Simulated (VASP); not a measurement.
Crystal: InHg.

```xyz
2
Lattice="1.7960 1.0369 4.3573 -1.7960 1.0369 4.3573 0.0000 -2.0738 4.3573" Properties=species:S:1:pos:R:3 pbc="T T T"
Hg    0.0000    0.0000    0.0000
In    0.0000    0.0000    6.5360
```

* Program: VASP 6.6.1
* Task: single point
* Functional: PBE
* Potentials or basis: VASP PAW PBE potentials, release 64 (Hg, In_d)
* Cutoff: 520 eV
* k mesh: 9 × 9 × 9
* Occupations: fermi-dirac, width 0.05 eV
* Spin: no spin polarisation

On this cell: pressure 4.6 GPa; largest force under 0.003 eV/Å; band gap on the k mesh none (metal or under the smearing width).

The same run follows on a disturbed copy (atoms moved at random, drawn with an rms of 0.05 Å):

```xyz
2
Lattice="1.7960 1.0369 4.3573 -1.7960 1.0369 4.3573 0.0000 -2.0738 4.3573" Properties=species:S:1:pos:R:3 pbc="T T T"
Hg    0.0310    0.0322    0.0026
In    0.0107    0.0110    6.4929
```

What changes?

The energy (extrapolated to zero smearing) moves by +3.0 meV/atom; pressure 4.7 GPa; largest force 0.241 eV/Å; band gap on the k mesh none (metal or under the smearing width).

Forces on the atoms (eV/Å):
```
Hg  -0.026 -0.027 -0.238
In   0.026  0.027  0.238
```

Stress tensor (GPa, compression positive):
```
 4.00 -0.03  0.02
-0.03  4.07  0.04
 0.02  0.04  5.89
```

Time and hardware: of two timed runs behind this (PBE single point; inputs of 2 atoms), the shorter took 81 s of wall time and the longer 4.9 min, on one MPI rank of Intel Xeon Platinum 8559C (Emerald Rapids). Launch command: `mpirun -np 1 vasp_std > vasp.out`. The hosts were shared with other jobs.
